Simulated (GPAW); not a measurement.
# Ta (Im-3m) in GPAW: notebook, part 2 of 2

GPAW 26.7.0. Earlier steps stand in the parts before.

**4. Band structure, LDA, spin-orbit coupling, no magnetisation**

File run.py:

```python
import numpy as np
from ase.dft.bandgap import bandgap
from ase.io import read, write
from ase.units import GPa
from gpaw import GPAW, PW
from gpaw.spinorbit import soc_eigenstates

atoms = read('Ta.cif')

calc = GPAW(mode=PW(600),
            xc='LDA',
            kpts={'size': (11, 11, 11), 'gamma': True},
            occupations={'name': 'fermi-dirac', 'width': 0.05},
            nbands=15,
            convergence={'density': 1e-05, 'energy': 1e-05},
            maxiter=150,
            txt='gpaw.txt')
atoms.calc = calc
energy = atoms.get_potential_energy()
forces = atoms.get_forces()
stress = atoms.get_stress()
calc.write('gs.gpw')
write('result.traj', atoms)
print(f'Energy: {energy:.6f} eV')
print('Forces (eV/A):')
print(forces.round(4))
print('Stress (GPa):', (stress / GPa).round(3))
print('Fermi level:', round(calc.get_fermi_level(), 4), 'eV')
print(f'Gap: {bandgap(calc)[0]:.4f} eV, direct: {bandgap(calc, direct=True)[0]:.4f} eV')

path = atoms.cell.bandpath('GHNGPH,PN', npoints=60, eps=1e-4)
bs_calc = calc.fixed_density(kpts=path, symmetry='off', nbands=23,
                             convergence={'bands': 'CBM+6.0', 'eigenstates': 1e-6}, txt='bands.txt')
bs = bs_calc.band_structure()
bs.write('bs.json')
print(f'Gap on the path: {bandgap(bs_calc)[0]:.4f} eV')

soc = soc_eigenstates(bs_calc, theta=90, phi=45)
np.savetxt('soc_bands.dat', soc.eigenvalues(), fmt='%.4f')
mesh = soc_eigenstates('gs.gpw', theta=90, phi=45)
np.savetxt('soc_mesh.dat', mesh.eigenvalues(), fmt='%.4f')
print('Fermi level with spin-orbit coupling:', round(mesh.fermi_level, 4), 'eV')
```

File Ta.cif:

```cif
data_Ta
_cell_length_a 2.86010086
_cell_length_b 2.86010086
_cell_length_c 2.86010086
_cell_angle_alpha 109.47122063
_cell_angle_beta 109.47122063
_cell_angle_gamma 109.47122063
_space_group_name_H-M_alt 'P1'
_space_group_name_Hall 'P 1'
_space_group_IT_number 1
loop_
_space_group_symop_operation_xyz
'x,y,z'
loop_
_atom_site_label
_atom_site_type_symbol
_atom_site_symmetry_multiplicity
_atom_site_Wyckoff_symbol
_atom_site_fract_x
_atom_site_fract_y
_atom_site_fract_z
_atom_site_occupancy
Ta1 Ta 1 a 0.0000000000 0.0000000000 0.0000000000 1
```

Potentials or basis: the program's PAW data sets (release 1.2.1) made for this functional, pw.

Started as:

```console
> OMP_NUM_THREADS=1 python run.py
```

gpaw.txt:

```text
__  _  _
 | _ |_)|_||  |
 |__||  | ||/\| - 26.7.0

Input parameters:
  mode=PW(ecut=600.0),
  convergence={'density': 1e-05, 'energy': 1e-05},
  kpts=MonkhorstPack(size=(11, 11, 11), gamma=True),
  maxiter=150,
  nbands=15,
  occupations=Occupations(name='fermi-dirac', width=0.05),
  xc=XC(name='LDA')

Diagonalizing LCAO Hamiltonian
Converting LCAO to pw mode

       Ta

Atoms  # Å, Bohr magnetons
|   | symbol |        x |        y |        z |    initial magnetic moments |
|---|--------|----------|----------|----------|-----------------------------|
| 0 |     Ta | 0.000000 | 0.000000 | 0.000000 | ( 0.0000,  0.0000,  0.0000) |

Unit cell  # Å
| periodic |         x |         y |        z |  lengths |     angles |
|----------|-----------|-----------|----------|----------|------------|
|      yes |  2.860101 |  0.000000 | 0.000000 | 2.860101 | 109.471221 |
|      yes | -0.953367 |  2.696529 | 0.000000 | 2.860101 | 109.471221 |
|      yes | -0.953367 | -1.348264 | 2.335263 | 2.860101 | 109.471221 |

Number of symmetries: 48
Symmetry operations  # r_c * U_cc + t_c -> r_c
|    | kind |            matrix            |
|----|------|------------------------------|
|  0 |  σ   |  1, 1, 1,  0, 0,-1,  0,-1, 0 |
|  1 |  C4  |  1, 1, 1,  0, 0,-1, -1, 0, 0 |
|  2 |  C2  |  1, 1, 1,  0,-1, 0,  0, 0,-1 |
|  3 |  S6  |  1, 1, 1,  0,-1, 0, -1, 0, 0 |
|  4 |  S6  |  1, 1, 1, -1, 0, 0,  0, 0,-1 |
|  5 |  C4  |  1, 1, 1, -1, 0, 0,  0,-1, 0 |
|  6 |  E   |  1, 0, 0,  0, 1, 0,  0, 0, 1 |
|  7 |  σ   |  1, 0, 0,  0, 1, 0, -1,-1,-1 |
|  8 |  σ   |  1, 0, 0,  0, 0, 1,  0, 1, 0 |
|  9 |  C3  |  1, 0, 0,  0, 0, 1, -1,-1,-1 |
| 10 |  C3  |  1, 0, 0, -1,-1,-1,  0, 1, 0 |
| 11 |  σ   |  1, 0, 0, -1,-1,-1,  0, 0, 1 |
| 12 |  σ   |  0, 1, 0,  1, 0, 0,  0, 0, 1 |
| 13 |  C2  |  0, 1, 0,  1, 0, 0, -1,-1,-1 |
| 14 |  C3  |  0, 1, 0,  0, 0, 1,  1, 0, 0 |
| 15 |  S4  |  0, 1, 0,  0, 0, 1, -1,-1,-1 |
| 16 |  S4  |  0, 1, 0, -1,-1,-1,  1, 0, 0 |
| 17 |  C3  |  0, 1, 0, -1,-1,-1,  0, 0, 1 |
| 18 |  C3  |  0, 0, 1,  1, 0, 0,  0, 1, 0 |
| 19 |  S4  |  0, 0, 1,  1, 0, 0, -1,-1,-1 |
| 20 |  σ   |  0, 0, 1,  0, 1, 0,  1, 0, 0 |
| 21 |  C3  |  0, 0, 1,  0, 1, 0, -1,-1,-1 |
| 22 |  C2  |  0, 0, 1, -1,-1,-1,  1, 0, 0 |
| 23 |  S4  |  0, 0, 1, -1,-1,-1,  0, 1, 0 |
| 24 |  C4  |  0, 0,-1,  1, 1, 1,  0,-1, 0 |
| 25 |  σ   |  0, 0,-1,  1, 1, 1, -1, 0, 0 |
| 26 |  S6  |  0, 0,-1,  0,-1, 0,  1, 1, 1 |
| 27 |  C2  |  0, 0,-1,  0,-1, 0, -1, 0, 0 |
| 28 |  C4  |  0, 0,-1, -1, 0, 0,  1, 1, 1 |
| 29 |  S6  |  0, 0,-1, -1, 0, 0,  0,-1, 0 |
| 30 |  S6  |  0,-1, 0,  1, 1, 1,  0, 0,-1 |
| 31 |  C4  |  0,-1, 0,  1, 1, 1, -1, 0, 0 |
| 32 |  C4  |  0,-1, 0,  0, 0,-1,  1, 1, 1 |
| 33 |  S6  |  0,-1, 0,  0, 0,-1, -1, 0, 0 |
| 34 |  σ   |  0,-1, 0, -1, 0, 0,  1, 1, 1 |
| 35 |  C2  |  0,-1, 0, -1, 0, 0,  0, 0,-1 |
| 36 |  C2  | -1, 0, 0,  1, 1, 1,  0, 0,-1 |
| 37 |  S6  | -1, 0, 0,  1, 1, 1,  0,-1, 0 |
| 38 |  S6  | -1, 0, 0,  0, 0,-1,  1, 1, 1 |
| 39 |  C2  | -1, 0, 0,  0, 0,-1,  0,-1, 0 |
| 40 |  C2  | -1, 0, 0,  0,-1, 0,  1, 1, 1 |
| 41 |  i   | -1, 0, 0,  0,-1, 0,  0, 0,-1 |
| 42 |  S4  | -1,-1,-1,  1, 0, 0,  0, 1, 0 |
| 43 |  C3  | -1,-1,-1,  1, 0, 0,  0, 0, 1 |
| 44 |  C3  | -1,-1,-1,  0, 1, 0,  1, 0, 0 |
| 45 |  σ   | -1,-1,-1,  0, 1, 0,  0, 0, 1 |
| 46 |  S4  | -1,-1,-1,  0, 0, 1,  1, 0, 0 |
| 47 |  C2  | -1,-1,-1,  0, 0, 1,  0, 1, 0 |

BZ-sampling:
  Number of BZ points: 1331
  Number of IBZ points: 56

  Monkhorst-Pack size: [11, 11, 11]
  Monkhorst-Pack shift: [0, 0, 0]

K-points  # in reciprocal-cell coordinates
|     |                                coordinates |     weight |
|-----|--------------------------------------------|------------|
|   0 | (  0.00000000,   0.00000000,   0.00000000) | 0.00075131 |
|   1 | (  0.09090909,   0.00000000,   0.00000000) | 0.00901578 |
|   2 | (  0.09090909,   0.09090909,  -0.09090909) | 0.00450789 |
|   3 | (  0.18181818,   0.00000000,  -0.09090909) | 0.01803156 |
|   4 | (  0.18181818,   0.00000000,   0.00000000) | 0.00901578 |
|   5 | (  0.18181818,   0.09090909,  -0.09090909) | 0.01803156 |
|   6 | (  0.18181818,   0.18181818,  -0.18181818) | 0.00450789 |
|   7 | (  0.27272727,  -0.09090909,  -0.09090909) | 0.00601052 |
|   8 | (  0.27272727,   0.00000000,  -0.09090909) | 0.03606311 |
|   9 | (  0.27272727,   0.00000000,   0.00000000) | 0.00901578 |
| ... |                                            |            |
|  55 | (  0.45454545,   0.45454545,   0.45454545) | 0.00601052 |

Plane wave coefficients: 615
Cutoff: 600.0 eV

Spin-components: 1 (collinear spins)
Bands:           15
Projectors:      6
Spin-degeneracy: 2
Datatype:        complex128

Parallelization:
  kpt:    1
  domain: 1
  band:   1

Density:
  Valence electrons: 13.0
  Components: 1
  Grid points: [18 18 18]
  Charge: 0.0  # |e|

Potential:
  Grid points: [18 18 18]

species:
  Ta:
    name:    Tantalum
    Z:       73.0
    valence: 13
    core:    60
    charge:  0.0  # [|e|]
    compensation charges:
      type: gauss
      rc: 0.42  # [Å]
      lmax: 2
    cutoffs:
      filter: 2.36  # [Å]
      core: 3.45  # [Å]
    projectors
    | kind |    occ | energy [eV] | rcut [Å] |
    |------|--------|-------------|----------|
    |   5s |  2.000 |     -72.979 |    1.365 |
    |   6s |  2.000 |      -5.599 |    1.365 |
    |   5p |  6.000 |     -39.590 |    1.349 |
    |   6p |  0.000 |      -1.483 |    1.349 |
    |   5d |  3.000 |      -3.794 |    1.307 |
    |    d |        |      23.417 |    1.307 |

    Using partial waves for Ta as LCAO basis

Reference energy: -423922.319582  # eV

eigensolver:
  PPCG
  Converge bands: occupied
  niter=2

density mixing:
  MSR1-Mixer
  Pratt-step length: 0.05
  Maximum mixing coefficient: 0.75
  Old densities: 10
  SVD Regularization: 0.005
  Good broyden scale: 1.0
  Trust region scale: 1.0
  Backstep threshold: 4.0
  History deletion threshold: 6.0
  Fourier metric: weight=20.0, sigma=0.015

occupation numbers:
  Fermi-Dirac:
    width: 0.0500  # eV

poisson solver:
  ecut: 4800.0  # eV

xc functional:
  name: None

convergence criteria:
[... 6 lines left out ...]
|iter     | |      energy | eigst |  dens |
|---------|-|-------------|-------|-------|
|iter:   1| |  -11.081578 | -0.11 |       |
|iter:   2| |  -11.054484 | -3.13 | -1.31 |
|iter:   3| |  -10.919847 | -2.07 | -1.34 |
|iter:   4| |  -10.922662 | -3.63 | -2.03 |
|iter:   5| |  -10.923886 | -4.80 | -2.40 |
|iter:   6| |  -10.923887 | -7.17 | -3.94 |
|iter:   7| |  -10.923887c| -8.23c| -4.27 |
|iter:   8| |  -10.923887c| -9.28c| -5.44c|

Converged in 8 steps
Energy contributions relative to reference atoms: (reference = -423922.319582)

Energy contributions:
  Kinetic:           4.612530
  Coulomb:          -5.269651
  Zero:             -0.279673
  External:          0.000000
  Xc:               -9.983357
  Entropy:          -0.007473
  Spinorbit:         0.000000
  ----------------------------
  Free energy:     -10.927623
  Extrapolated:    -10.923887

dipole moment: (-3.434547, -4.857183, -8.412888)  # |e|*Ang

Fermi level: 11.467
Eigenvalues  # (at kpt = [0.000, 0.000, 0.000])
| band index |      eig [eV] | occ [0-2] |
|------------|---------------|-----------|
|          0 |       -55.469 |     2.000 |
|          1 |       -21.608 |     2.000 |
|          2 |       -21.608 |     2.000 |
|          3 |       -21.608 |     2.000 |
|          4 |         3.635 |     2.000 |
|          5 |        12.151 |     0.000 |
|          6 |        12.151 |     0.000 |
|          7 |        12.151 |     0.000 |
|          8 |        15.381 |     0.000 |
|          9 |        15.381 |     0.000 |
|         10 |        26.404 |     0.000 |
|         11 |        26.404 |     0.000 |
|         12 |        26.404 |     0.000 |
|        ... |               |           |
|         14 |        37.589 |     0.000 |

No gap
No difference between direct/indirect transitions

Forces  # eV/Ang
|        x |        y |        z |
|----------|----------|----------|
| -0.00000 | -0.00000 | -0.00000 |  # Ta   0

Stress tensor  # eV/Ang^3
|         x |         y |         z |
|-----------|-----------|-----------|
|  0.059173 | -0.000000 | -0.000000 |
| -0.000000 |  0.059173 | -0.000000 |
| -0.000000 | -0.000000 |  0.059173 |

# Writing to gs.gpw (mode='')
```

Hardware: 1 thread of Arm Neoverse V1, shared host.

What came out:

```yaml
Free_energy: -10.9276 eV
Pressure: -9.5 GPa
Band_gap_along_the_path: none (metal or under the smearing width)
```

Levels at the corners of the path, in eV from the Fermi level:
| point | band 9 | band 10 | band 11 | band 12 | band 13 | band 14 | band 15 | band 16 |
| --- | --- | --- | --- | --- | --- | --- | --- | --- |
| Γ | -7.83 | -7.83 | 0.51 | 0.51 | 0.51 | 0.51 | 0.95 | 0.95 |
| H | -3.80 | -3.80 | -3.80 | -3.80 | 6.53 | 6.53 | 6.53 | 6.53 |
| N | -4.36 | -4.36 | -1.58 | -1.58 | 1.77 | 1.77 | 3.77 | 3.77 |
| Γ | -7.83 | -7.83 | 0.51 | 0.51 | 0.51 | 0.51 | 0.95 | 0.95 |
| P | -1.71 | -1.71 | -0.91 | -0.91 | -0.91 | -0.91 | 4.96 | 4.96 |
| H | -3.80 | -3.80 | -3.80 | -3.80 | 6.53 | 6.53 | 6.53 | 6.53 |
| P | -1.71 | -1.71 | -0.91 | -0.91 | -0.91 | -0.91 | 4.96 | 4.96 |
| N | -4.36 | -4.36 | -1.58 | -1.58 | 1.77 | 1.77 | 3.77 | 3.77 |

Caveat: spin-orbit coupling was added after a scalar SCF, so levels and gaps hold it while energy, forces, pressure and moments don't; this program's spin-orbit splittings come out too wide for heavy elements.

**5. Equation of state, TASK**

File run.py:

```python
import spglib
from ase import Atoms
from ase.eos import EquationOfState
from ase.io import Trajectory, read
from ase.units import GPa
from gpaw import GPAW, PW

atoms = read('Ta.cif')
cell, positions, numbers = spglib.find_primitive(
    (atoms.cell[:], atoms.get_scaled_positions(), atoms.numbers), symprec=1e-4)
atoms = Atoms(numbers, cell=cell, scaled_positions=positions, pbc=True)

traj = Trajectory('eos.traj', 'w')
volumes, energies = [], []
for x in [0.94, 0.96, 0.98, 1.0, 1.02, 1.04, 1.06]:
    a = atoms.copy()
    a.set_cell(atoms.cell * x**(1 / 3), scale_atoms=True)
    calc = GPAW(mode=PW(600),
                xc='MGGA_X_TASK+LDA_C_PW',
                kpts={'size': (11, 11, 11), 'gamma': True},
                occupations={'name': 'fermi-dirac', 'width': 0.05},
                nbands=15,
                convergence={'density': 1e-05, 'energy': 1e-05},
                maxiter=150,
                txt=f'eos-{x:.2f}.txt')
    a.calc = calc
    energies.append(a.get_potential_energy(force_consistent=True))
    volumes.append(a.get_volume())
    p = -a.get_stress()[:3].mean() / GPa
    calc.write(f'eos-{x:.2f}.gpw')
    traj.write(a)
    print(f'{x:.2f} {volumes[-1]:10.4f} A^3 {energies[-1]:14.6f} eV {p:9.3f} GPa', flush=True)

v0, e0, B = EquationOfState(volumes, energies, eos='birchmurnaghan').fit()
print(f'V0 = {v0:.4f} A^3, E0 = {e0:.6f} eV, B0 = {B / GPa:.2f} GPa')
```

File Ta.cif:

```cif
data_Ta
_cell_length_a 3.30256000
_cell_length_b 3.30256000
_cell_length_c 3.30256000
_cell_angle_alpha 90.00000000
_cell_angle_beta 90.00000000
_cell_angle_gamma 90.00000000
_space_group_name_H-M_alt 'Im-3m'
_space_group_name_Hall '-I 4 2 3'
_space_group_IT_number 229
loop_
_space_group_symop_operation_xyz
'x,y,z'
'-x,-y,-z'
'-y,x,z'
'y,-x,-z'
'-x,-y,z'
'x,y,-z'
'y,-x,z'
'-y,x,-z'
'x,-y,-z'
'-x,y,z'
'-y,-x,-z'
'y,x,z'
'-x,y,-z'
'x,-y,z'
'y,x,-z'
'-y,-x,z'
'z,x,y'
'-z,-x,-y'
'z,-y,x'
'-z,y,-x'
'z,-x,-y'
'-z,x,y'
'z,y,-x'
'-z,-y,x'
'-z,x,-y'
'z,-x,y'
'-z,-y,-x'
'z,y,x'
'-z,-x,y'
'z,x,-y'
'-z,y,x'
'z,-y,-x'
'y,z,x'
'-y,-z,-x'
'x,z,-y'
'-x,-z,y'
'-y,z,-x'
'y,-z,x'
'-x,z,y'
'x,-z,-y'
'-y,-z,x'
'y,z,-x'
'-x,-z,-y'
'x,z,y'
'y,-z,-x'
'-y,z,x'
'x,-z,y'
'-x,z,-y'
'x+1/2,y+1/2,z+1/2'
'-x+1/2,-y+1/2,-z+1/2'
'-y+1/2,x+1/2,z+1/2'
'y+1/2,-x+1/2,-z+1/2'
'-x+1/2,-y+1/2,z+1/2'
'x+1/2,y+1/2,-z+1/2'
'y+1/2,-x+1/2,z+1/2'
'-y+1/2,x+1/2,-z+1/2'
'x+1/2,-y+1/2,-z+1/2'
'-x+1/2,y+1/2,z+1/2'
'-y+1/2,-x+1/2,-z+1/2'
'y+1/2,x+1/2,z+1/2'
'-x+1/2,y+1/2,-z+1/2'
'x+1/2,-y+1/2,z+1/2'
'y+1/2,x+1/2,-z+1/2'
'-y+1/2,-x+1/2,z+1/2'
'z+1/2,x+1/2,y+1/2'
'-z+1/2,-x+1/2,-y+1/2'
'z+1/2,-y+1/2,x+1/2'
'-z+1/2,y+1/2,-x+1/2'
'z+1/2,-x+1/2,-y+1/2'
'-z+1/2,x+1/2,y+1/2'
'z+1/2,y+1/2,-x+1/2'
'-z+1/2,-y+1/2,x+1/2'
'-z+1/2,x+1/2,-y+1/2'
'z+1/2,-x+1/2,y+1/2'
'-z+1/2,-y+1/2,-x+1/2'
'z+1/2,y+1/2,x+1/2'
'-z+1/2,-x+1/2,y+1/2'
'z+1/2,x+1/2,-y+1/2'
'-z+1/2,y+1/2,x+1/2'
'z+1/2,-y+1/2,-x+1/2'
'y+1/2,z+1/2,x+1/2'
'-y+1/2,-z+1/2,-x+1/2'
'x+1/2,z+1/2,-y+1/2'
'-x+1/2,-z+1/2,y+1/2'
'-y+1/2,z+1/2,-x+1/2'
'y+1/2,-z+1/2,x+1/2'
'-x+1/2,z+1/2,y+1/2'
'x+1/2,-z+1/2,-y+1/2'
'-y+1/2,-z+1/2,x+1/2'
'y+1/2,z+1/2,-x+1/2'
'-x+1/2,-z+1/2,-y+1/2'
'x+1/2,z+1/2,y+1/2'
'y+1/2,-z+1/2,-x+1/2'
'-y+1/2,z+1/2,x+1/2'
'x+1/2,-z+1/2,y+1/2'
'-x+1/2,z+1/2,-y+1/2'
loop_
_atom_site_label
_atom_site_type_symbol
_atom_site_symmetry_multiplicity
_atom_site_Wyckoff_symbol
_atom_site_fract_x
_atom_site_fract_y
_atom_site_fract_z
_atom_site_occupancy
Ta1 Ta 2 a 0.0000000000 0.0000000000 0.0000000000 1
```

Potentials or basis: GPAW PAW data sets (gpaw-data 1.2.1), pw.

Started as:

```console
> OMP_NUM_THREADS=1 python run.py
```

Hardware: 1 thread of Arm Neoverse V1, shared host.

It converged, with:

```yaml
Equilibrium_volume: "18.38 Å³/atom (rough: see the caveat)"
Bulk_modulus: 191 GPa (rough)
```

Energy against volume, from the lowest point:
| volume (Å³/atom) | energy (meV/atom) |
| --- | --- |
| 16.930 | 75.72 |
| 17.290 | 41.70 |
| 17.650 | 18.01 |
| 18.010 | 4.50 |
| 18.371 | 0.00 |
| 18.731 | 3.90 |
| 19.091 | 15.63 |

Caveat: the PAW data sets were made with another functional, which shifts forces and pressure a little.

**6. Summary**

```tsv
task	level	potentials or basis	spin	band path	band points	spin axis theta (degrees)	spin axis phi (degrees)	soc after scf	V0 of scaled cells (Å³/atom)	B0 (GPa)
equation of state	PBEsol+D3(BJ)	PAW data sets generated in the run's folder for this functional, pw	off	-	-	-	-	-	17.11	229
equation of state	BP86	PAW data sets generated in the run's folder for this functional, pw	off	-	-	-	-	-	18.22	197
band structure	LDA	the program's PAW data sets (release 1.2.1) made for this functional, pw	SOC, no magnetisation	GHNGPH,PN	60	90	45	second variation	-	-
equation of state	TASK	GPAW PAW data sets (gpaw-data 1.2.1), pw	off	-	-	-	-	-	-	-
```

Alike in all rows: cell as given; k mesh 11 × 11 × 11; cutoff (eV) 600; smearing fermi-dirac 0.05 eV.

Caveats: spin-orbit coupling was added after a scalar SCF, so levels and gaps hold it while energy, forces, pressure and moments don't (some runs); this program's spin-orbit splittings come out too wide for heavy elements (some runs); the PAW data sets were made with another functional, which shifts forces and pressure a little (some runs).

Total energies depend on the potentials used, so only differences within one code and one set of settings carry meaning.

**7. How close it comes**

Step 2. Measured bulk modulus of Ta: 194 GPa (quoted in “Pressure effects on the electronic structure and superconductivity of (TaNb)0.67(HfZrTi)0.33 high entropy alloy”, 2019, arxiv:1910.08312). This calculation gives 229 GPa (+17.8 %). The fit is for a static lattice scaled at fixed shape and fixed fractional positions.

Step 3. Against the measured bulk modulus of Ta, 194 GPa (quoted in “Pressure effects on the electronic structure and superconductivity of (TaNb)0.67(HfZrTi)0.33 high entropy alloy”, 2019, arxiv:1910.08312), the calculated 197 GPa is off by +1.6 %. The fit is for a static lattice scaled at fixed shape and fixed fractional positions.
